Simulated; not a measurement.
Clean, relaxed (110) surface of TaRu, space group Pm-3m (No. 221) (top face towards +c; atoms held fixed, by place in the list: 1, 2, 3, 4):

```
CELL_PARAMETERS angstrom
3.13981 0.00000 0.00000
0.00000 4.44036 0.00000
0.00000 0.00000 23.66054
ATOMIC_POSITIONS crystal
Ta 0.50000 0.00000 0.35925
Ru 0.00000 0.50000 0.35925
Ta 0.50000 0.50000 0.45308
Ru 0.00000 0.00000 0.45308
Ta 0.50000 0.00000 0.54876
Ru 0.00000 0.50000 0.54773
Ta 0.50000 0.50000 0.64273
Ru 0.00000 0.00000 0.63395
```

All numbers below come from DFT PBEsol, scalar-relativistic, plane waves, PAW. Settings: cutoff 420 eV, Γ-centred mesh 9×7×1 on the computed 8-atom cell, Gaussian smearing of 0.10 eV; no spin polarisation. A dipole correction removes the field between periodic images along c.

OH is put at the hollow (Ru-Ta-Ru) at (0.50, 0.83) site, one adsorbate per 13.9 Å², and relaxed. The adsorption energy is E(slab + adsorbate) − E(slab) − E(free adsorbate, spin-polarised where open-shell). Heights count from the highest slab atom after relaxation. Bonded neighbours lie within 1.25 times the sum of covalent radii (1.35 for H) and, on that scale, within 12 % of the closest. With the adsorbate the cell is lengthened along c to keep the vacuum.

Q: How strongly does it bind, and where does its anchoring atom end?

A: -4.95 eV; at (0.48, 0.50), 1 bonded neighbour (Ta).

Q: How high does its anchoring atom sit over the highest slab atom, and what is the shortest contact with the surface?

A: 1.90 Å; O–Ta 1.90 Å.

Q: The clean face has a work function of 4.57 eV. How does the adsorbate change it?

A: By -0.44 eV.

Q: Does the adsorbate stay in one piece?

A: Yes.

Each end is the local minimum or symmetric point that its start leads to. The slab is only 6.7 Å thick, so the energies aren't converged with thickness.

Spin polarisation was left out, and a magnetic state may lie lower.

Wall time of the runs, where recorded: PBEsol cell relaxation (2 atoms), 7.7 s on one thread; PBEsol relaxation (5 runs, 2 to 10 atoms), 85 s to 6.4 min each on 1 to 4 threads. They ran on various Arm Neoverse and Intel Xeon processors (where recorded). Launch command of the longest: `dft run input.yaml --threads 4 --pin off --max-ram 10240MiB --backend cpu --events-out ev --progress --plain --runs-dir out`. Each time covers all that its run computed. Some hosts were shared, and the program was a development build.
